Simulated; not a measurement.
Runs of the program on MgAl2C2. The structure is trigonal, space group P-3m1 (No. 164). The conventional cell has a = 3.377 Å, b = 3.377 Å, c = 5.817 Å, α = 90.00°, β = 90.00°, γ = 120.00°. Al (site symmetry 3m) has 4 C at 2.06 to 2.08 Å as nearest neighbours. Around Mg (site symmetry -3m) lie 6 C at 2.49 Å. Around C (site symmetry 3m) lie 4 Al at 2.06 to 2.08 Å.

| level | cutoff (eV) | gap on the mesh (eV) | pressure (GPa) | relaxed volume (Å³/atom) |
| --- | --- | --- | --- | --- |
| r2SCAN+D3(BJ) | 500 | 2.23 | 0.0 | (b) |
| RPBE | 420 | 1.81 | 0.0 | 11.86 |
| r2SCAN+D3(BJ)-ATM | 500 | 2.23 | 0.0 | 11.28 |
| r2SCAN+D4 | 500 | 2.23 | 0.0 | 11.30 |
| BLYP | 420 | 2.10 | 0.0 | 11.81 |
| LDA | 420 | (c) | 0.0 | 11.07 |
| r2SCAN+rVV10 | 500 | 2.20 | 0.0 | (a) |
| r2SCAN | 500 | 2.23 | 0.0 | 11.40 |
| PBEsol | 420 | 1.76 | 0.0 | 11.40 |
| revPBE | 420 | 1.81 | 0.0 | 11.81 |

Alike in all rows: task relaxation of cell and atoms; potentials or basis built-in PAW; no spin polarisation; cell relaxed; k mesh 9 × 9 × 5; smearing fermi-dirac 0.05 eV.

Problem. Fill in the values left out.

Solution. (a) 11.35; (b) 11.23; (c) 1.85.

Caveats: odd divisions of the mesh miss points on the zone boundary, where band edges often lie, so the gap on the mesh can be too wide; the plane-wave basis is chosen anew once the cell has moved, so the energies of steps on either side of that aren't comparable; the PAW data sets come from PBE, with cores solved anew for the run's functional, which leaves a small shift of forces and pressure; the dispersion damping was fitted for another functional or another form of the correction (some runs).

A k mesh can miss the band edges.

Runs at the PBE level aren't shown here.

Time and hardware: 10 timed runs behind this (inputs of 5 atoms) needed 14 to 46 s of wall time each (median 24 s), on 2 threads of Intel Xeon Platinum 8259CL (Skylake/Cascade Lake). Of these: PBEsol cell relaxation, 14 s; BLYP cell relaxation, 15 s; RPBE cell relaxation, 17 s; LDA cell relaxation, 19 s; r2SCAN+D4 cell relaxation, 33 s; r2SCAN+D3(BJ) cell relaxation, 45 s. Each time covers all that its run computed. The hosts were shared, so the times are rough. The program was a development build.
